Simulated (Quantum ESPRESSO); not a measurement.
**MnRh under changes of volume**

One of the cells (14.103 Å³/atom); the others are scaled copies at fixed shape and fractional positions:

```
Rh Mn
1.0
     3.04400    0.00000    0.00000
     0.00000    3.04400    0.00000
     0.00000    0.00000    3.04400
Rh Mn
1 1
Direct
  0.50000 0.50000 0.50000
  0.00000 0.00000 0.00000
```

```yaml
Program: Quantum ESPRESSO 7.5
Functional: PBE
Potentials_or_basis: SSSP 1.3 efficiency PBE
Cutoff: 884 eV
Density_cutoff: 10612 eV
k_mesh: 9 × 9 × 9
Occupations: fermi-dirac, width 0.05 eV
Spin: collinear spin, ferromagnetic start
Starting_moments: "[0.6, 4.0] μB"
```

```csv
volume (Å³/atom),energy over the lowest point (meV/atom),pressure (GPa),moment (μB per cell)
13.257,?,?,?
13.539,6.57,5.5,4.07
13.821,0.00,1.4,4.08
14.103,0.27,-2.3,4.09
14.385,6.80,-5.6,4.10
14.667,18.86,-8.5,4.10
14.949,35.81,-11.0,4.11
```

Problem. What does the run at 13.257 Å³/atom give?

Solution. Energy over the lowest point 20.81 meV/atom; pressure 10.2 GPa; moment 4.05 μB per cell.

Worked out: A Birch-Murnaghan fit of order 3 (a polynomial in V^(-2/3)) to the other rows has its minimum at 13.95 Å³/atom with B0 = V·E''(V) = 185 GPa and B' = 4.6. It gives 20.94 meV/atom at 13.257 Å³/atom, against the run's 20.81, and -dE/dV = 10.5 GPa, against 10.2. A straight line through the other rows of the moment, of slope 0.0274 μB per Å³/atom, extrapolates to 4.06 μB, against the run's 4.05.

Energies are extrapolated to zero smearing.

Run times: 7 timed runs behind this (PBE single point; inputs of 2 atoms) took 27 to 31 s of wall time each (median 30 s), on 2 MPI ranks of Arm Neoverse V2. Launch command: `OMP_NUM_THREADS=1 mpirun -n 2 pw.x -nk 2 -in pw.in > pw.out`. The hosts were shared, so the times are rough.
